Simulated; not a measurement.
K₂NaAlH₆ (Fm-3m) from a database structure at its r2SCAN geometry, run at 3 levels of theory. Calculated for a static, non-magnetic cell.

The r2SCAN input:
```yaml
crystal:
  lattice:
    - [0.0, 4.0216101389, 4.0216101389]
    - [4.0216101389, 0.0, 4.0216101389]
    - [4.0216101389, 4.0216101389, 0.0]
  atoms:
    - { symbol: K, position: [0.25, 0.25, 0.25] }
    - { symbol: K, position: [0.75, 0.75, 0.75] }
    - { symbol: Na, position: [0.5, 0.5, 0.5] }
    - { symbol: Al, position: [0.0, 0.0, 0.0] }
    - { symbol: H, position: [0.2192565952, 0.7807434048, 0.2192565952] }
    - { symbol: H, position: [0.2192565952, 0.7807434048, 0.7807434048] }
    - { symbol: H, position: [0.7807434048, 0.2192565952, 0.7807434048] }
    - { symbol: H, position: [0.7807434048, 0.2192565952, 0.2192565952] }
    - { symbol: H, position: [0.7807434048, 0.7807434048, 0.2192565952] }
    - { symbol: H, position: [0.2192565952, 0.2192565952, 0.7807434048] }
kpoints:
  mp_grid: { grid: [6, 6, 6] }
  band_path:
    path:
      - [0.0, 0.0, 0.0]
      - [0.5, 0.0, 0.5]
      - [0.625, 0.25, 0.625]
      - [0.375, 0.375, 0.75]
      - [0.5, 0.5, 0.5]
      - [0.5, 0.25, 0.75]
      - [0.0, 0.5, 0.5]
    npoints: 1
hamiltonian:
  xc: r2scan
scf:
  occupations: { method: fixed }
  n_extra_bands: 6
output:
  forces: true
  stress: true
  eigenvalues: true
```

Main results, then, where recorded, the levels near the gap in eV from the Fermi energy (columns number the bands from 0), one row a point of the path (Γ, X, U, K, L, W, X):
```
Crystal: 10 atoms, lattice volume = 130.086 Å³
Symmetry: 48 space group operations
Space group: Fm-3m (ITA 225)
```
```
Basis set: ecut = 500 eV, 3287 PW (Γ)
k-points: 16 of 216
SCF converged after 6 iterations
Free energy (F): -5213.080572 eV
Fermi energy:    2.470178 eV
--- Forces (eV/Å), atoms counted from 1 ---
  atom   1  K       0.00000      0.00000      0.00000
  atom   2  K       0.00000      0.00000      0.00000
  atom   3  Na      0.00000      0.00000      0.00000
  atom   4  Al      0.00000      0.00000      0.00000
  atom   5  H       0.00000    -0.00018      0.00000
  atom   6  H       0.00018      0.00000      0.00000
  atom   7  H       0.00000      0.00018      0.00000
  atom   8  H     -0.00018      0.00000      0.00000
  atom   9  H       0.00000      0.00000      0.00018
  atom  10  H       0.00000      0.00000    -0.00018
--- Stress (GPa, compression-positive) ---
       -0.005685       0.000000       0.000000
        0.000000      -0.005685       0.000000
        0.000000       0.000000      -0.005685
  P = ⅓ Tr σ = -0.0057 GPa (-0.057 kbar)
```
```tsv
band_13	band_14	band_15	band_16	band_17	band_18	band_19	band_20
-2.542	-2.542	-2.542	-0.415	-0.415	3.048	6.282	6.282
-3.066	-2.407	-2.407	-1.724	0.000	4.225	6.322	6.322
-2.903	-2.835	-2.340	-1.277	-0.300	4.721	6.007	6.280
-2.903	-2.835	-2.340	-1.277	-0.300	4.721	6.007	6.280
-3.400	-2.282	-2.282	-0.671	-0.671	4.289	4.917	6.630
-2.755	-2.755	-2.656	-1.130	-0.410	5.248	5.248	6.540
-3.066	-2.407	-2.407	-1.724	0.000	4.225	6.322	6.322
```

r2SCAN gives an indirect gap of 3.05 eV, from X to Γ; the least direct gap is 3.46 eV at Γ.

Problem. In the first input these blocks are replaced (the band path and keys that only write files left aside):
```yaml
kpoints:
  mp_grid: { grid: [4, 4, 4] }
hamiltonian:
  xc: hse06
```
What comes out?

Solution.
```
Basis set: ecut = 420 eV, 2637 PW (Γ)
k-points: 8 of 64
Exchange kernel: α = 0.2500, screened, ω = 0.2079 Å⁻¹, Wigner–Seitz truncation, v(0) = 1046.3033 eV·Å³, q-mesh 4×4×4
hybrid outer 1: dexx = +6.233e-3 eV, tail = 1.40e-5 eV
hybrid outer 2: dexx = +1.521e-7 eV, tail = 7.24e-9 eV, Δε = 2.40e-3 eV, ΔF = 5.09e-4 eV/Å
hybrid SCF converged: 2 outer / 9 inner (+2 warm-up)
Free energy (F): -5199.915945 eV
Fermi energy:    2.080259 eV
--- Forces (eV/Å), atoms counted from 1 ---
  atom   1  K       0.00000      0.00000      0.00000
  atom   2  K       0.00000      0.00000      0.00000
  atom   3  Na      0.00000      0.00000      0.00000
  atom   4  Al      0.00000      0.00000      0.00000
  atom   5  H       0.00000      0.00643      0.00000
  atom   6  H     -0.00643      0.00000      0.00000
  atom   7  H       0.00000    -0.00643      0.00000
  atom   8  H       0.00643      0.00000      0.00000
  atom   9  H       0.00000      0.00000    -0.00643
  atom  10  H       0.00000      0.00000      0.00643
--- Stress (GPa, compression-positive) ---
        0.340444       0.000000       0.000000
        0.000000       0.340444       0.000000
        0.000000       0.000000       0.340444
  P = ⅓ Tr σ = 0.3404 GPa (3.404 kbar)
```
```tsv
band_13	band_14	band_15	band_16	band_17	band_18	band_19	band_20
-2.728	-2.728	-2.728	-0.445	-0.445	3.494	6.819	6.819
-3.295	-2.591	-2.591	-1.872	0.000	4.736	6.933	6.933
-3.119	-3.061	-2.514	-1.377	-0.325	5.248	6.581	6.833
-3.119	-3.061	-2.514	-1.377	-0.325	5.248	6.581	6.833
-3.672	-2.443	-2.443	-0.729	-0.729	4.773	5.430	7.263
-2.961	-2.961	-2.871	-1.211	-0.445	5.799	5.799	7.120
-3.295	-2.591	-2.591	-1.872	0.000	4.736	6.933	6.933
```
The HSE06 gap is indirect, 3.49 eV (X to Γ), below the direct gap of 3.94 eV at Γ. The mean stress, +0.3 GPa, is small, and the program warns that its thresholds are loose for a hybrid's stress.

Problem. Another run on the same cell gave
```
Basis set: ecut = 420 eV, 2637 PW (Γ)
k-points: 8 of 64
hybrid outer 1: dexx = +9.173e-3 eV, tail = 1.40e-5 eV
hybrid outer 2: dexx = +4.779e-7 eV, tail = 1.20e-8 eV, Δε = 2.84e-3 eV, ΔF = 2.21e-4 eV/Å
hybrid SCF converged: 2 outer / 10 inner (+2 warm-up)
Free energy (F): -5200.750886 eV
Fermi energy:    1.703760 eV
--- Forces (eV/Å), atoms counted from 1 ---
  atom   1  K       0.00000      0.00000      0.00000
  atom   2  K       0.00000      0.00000      0.00000
  atom   3  Na      0.00000      0.00000      0.00000
  atom   4  Al      0.00000      0.00000      0.00000
  atom   5  H       0.00000      0.00934      0.00000
  atom   6  H     -0.00934      0.00000      0.00000
  atom   7  H       0.00000    -0.00934      0.00000
  atom   8  H       0.00934      0.00000      0.00000
  atom   9  H       0.00000      0.00000    -0.00934
  atom  10  H       0.00000      0.00000      0.00934
--- Stress (GPa, compression-positive) ---
        0.318842       0.000000       0.000000
        0.000000       0.318842       0.000000
        0.000000       0.000000       0.318842
  P = ⅓ Tr σ = 0.3188 GPa (3.188 kbar)
```
```tsv
band_13	band_14	band_15	band_16	band_17	band_18	band_19	band_20
-2.759	-2.759	-2.759	-0.461	-0.461	4.208	7.547	7.547
-3.346	-2.623	-2.623	-1.915	0.000	5.454	7.666	7.666
-3.165	-3.104	-2.546	-1.407	-0.333	5.971	7.314	7.571
-3.165	-3.104	-2.546	-1.407	-0.333	5.971	7.314	7.571
-3.724	-2.472	-2.472	-0.749	-0.749	5.492	6.153	8.002
-3.003	-3.003	-2.912	-1.236	-0.456	6.528	6.528	7.864
-3.346	-2.623	-2.623	-1.915	0.000	5.454	7.666	7.666
```
Which level of theory and mesh gave it?

Solution. It is PBE0, judged by the exchange loop and the size of the gap (a near hybrid could fit too), on 4×4×4; the blocks that differ from the first input, but for the band path:
```yaml
kpoints:
  mp_grid: { grid: [4, 4, 4] }
hamiltonian:
  xc: pbe0
```
With PBE0 the valence top lies at X and the conduction bottom at Γ, 4.21 eV higher; the smallest vertical gap, at Γ, is 4.67 eV. The mean stress, +0.3 GPa, is small, and the program warns that its thresholds are loose for a hybrid's stress.

The hybrids run on coarser meshes, which limits their stresses and small splittings of levels.

Totals of different functionals can't be compared.

The meshes of the hybrids are coarse, so their gaps aren't converged to the digits shown.

Wall times with 10 atoms in the input: PBE band structure, 2.2 s; r2SCAN single point, 3.5 s; PBE relaxation, 4.2 s; r2SCAN relaxation, 11 s; PBE0 single point, 42 s; HSE06 single point, 42 s. They ran on 4 threads of Intel Xeon Platinum 8175M (Skylake/Cascade Lake). Launch command: `dft run input.yaml --threads 4 --pin off --max-ram 7372MiB --backend cpu --events-out ev --progress --plain --runs-dir out`. This isn't a like-for-like benchmark. The hosts were shared, and the program was a development build.
